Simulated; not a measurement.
Runs of the program on MgSe. It takes space group Fm-3m (No. 225, cubic). The conventional cell has a = 5.451 Å, b = 5.451 Å, c = 5.451 Å, α = 90.00°, β = 90.00°, γ = 90.00°. Se (site symmetry m-3m) has 6 Mg at 2.73 Å as nearest neighbours. Around Mg (site symmetry m-3m) lie 6 Se at 2.73 Å.

```csv
task,level,spin,cell,k mesh,cutoff (eV),smearing,atoms under strain,points for each segment of the path,gap on the mesh (eV),pressure (GPa),relaxed volume (Å³/atom)
Born charges and dielectric tensor,LDA,off,as given,8 × 8 × 8,420,fixed,-,-,1.66,-,-
relaxation of cell and atoms,PBEsol+D3(BJ),off,relaxed,8 × 8 × 8,420,fermi-dirac 0.05 eV,-,-,(a),0.0,19.43
elastic constants,PBEsol,off,as given,6 × 6 × 6,420,fixed,relaxed,-,1.77,0.0,-
relaxation of cell and atoms,PBEsol+D4,off,relaxed,8 × 8 × 8,420,fermi-dirac 0.05 eV,-,-,1.81,0.0,(b)
band structure,r2SCAN,"SOC, no magnetisation",as given,6 × 6 × 6,500,fermi-dirac 0.05 eV,-,14,2.36,(c),-
relaxation of cell and atoms,RPBE+D3(BJ),off,relaxed,8 × 8 × 8,420,fermi-dirac 0.05 eV,-,-,2.25,0.0,16.85
phonons,PBEsol,off,as given,6 × 6 × 6,420,fixed,-,-,1.77,-,-
```

Alike in all rows: potentials or basis built-in PAW.

Question: Fill in the values left out.

Answer: (a) 1.84; (b) 19.83; (c) 0.8.

Caveats: the PAW data sets come from PBE, with cores solved anew for the run's functional, which leaves a small shift of forces and pressure; the plane-wave basis is chosen anew once the cell has moved, so the energies of steps on either side of that aren't comparable (some runs); the volume moved by over 15 % (some runs); the volume moved by -17 % from the deposited cell, more than functionals usually miss (some runs).

A k mesh can miss the band edges, and rows without SOC leave out spin-orbit coupling on Se.

Runs at the PBE level aren't shown here.

Timing: 7 timed runs behind this took 2.6 to 27 s of wall time each (median 4.2 s), on 2 threads of Arm Neoverse V1 or Arm Neoverse V2. For example: PBEsol+D3(BJ) cell relaxation (2 atoms), 2.6 s; PBEsol+D4 cell relaxation (2 atoms), 2.9 s; RPBE+D3(BJ) cell relaxation (2 atoms), 3.5 s; PBEsol elastic-constant run (2 atoms), 4.2 s; PBEsol phonon run, 17 s; r2SCAN band structure with spin-orbit coupling (2 atoms), 27 s. The times give a sense of scale, and aren't a controlled comparison. The hosts were shared with other jobs. The program was a development build.
